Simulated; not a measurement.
LaF$_{3}$, DFT, PBE, PAW with the program's default frozen-core files, scalar-relativistic, run on 1 thread of AMD EPYC 7R13 Processor (Zen 3) on a shared host.

The geometry is COD entry 1532322, unchecked; take it as a test cell.

Command: `dft run input.yaml --threads 1 --pin off --max-ram 3072MiB --backend cpu --events-out ev --progress --plain --runs-dir out`

```yaml
crystal:
  lattice:
    - [-1.8845, 1.8845, 3.288]
    - [1.8845, -1.8845, 3.288]
    - [1.8845, 1.8845, -3.288]
  atoms:
    - { symbol: La, position: [0.0, 0.0, 0.0] }
    - { symbol: F, position: [0.25, 0.75, 0.5] }
    - { symbol: F, position: [0.75, 0.25, 0.5] }
    - { symbol: F, position: [0.5, 0.5, 0.0] }
kpoints:
  mp_grid: { grid: [9, 9, 9] }
  band_path:
    path:
      - [0.0, 0.0, 0.0]
      - [0.0, 0.0, 0.5]
      - [0.25, 0.25, 0.25]
      - [0.0, 0.5, 0.0]
      - [0.0, 0.0, 0.0]
      - [0.5, 0.5, -0.5]
      - [0.3321237315, 0.6678762685, -0.3321237315]
      - [-0.3321237315, 0.3321237315, 0.3321237315]
      - [0.0, 0.0, 0.0]
    npoints: 14
scf:
  occupations: { method: fermi_dirac, width: 0.01 }
hamiltonian:
  xc: pbe
  pseudopotentials: { kind: paw }
output:
  forces: true
  stress: true
  eigenvalues: true
  efg: { contact_densities: true }
  populations: true
  bader: true
  dos: { projected: true, de: 0.2, e_range: [-14, 8] }
  write_density: true
  write_potential: true
  elf: true
  volumetric_format: npy
```

How large is the problem that the program sets up?

75 irreducible k-points, 903 plane waves at Γ, 20 bands.

Estimate the wall time and the peak memory.

22 s of wall time for 6 SCF iterations, with a peak of 0.49 GiB. Times on shared machines scatter by tens of per cent.

And the same cell and mesh by full-potential LAPW, asked for forces, stress, eigenvalues, populations, dos and the same band path, on the same hardware?

35 s, peak memory 0.54 GiB.

And the same cell and mesh by crystal-made all-electron datasets, asked for forces, stress, eigenvalues, efg and the same band path, on the same hardware?

33 s, peak memory 0.91 GiB.
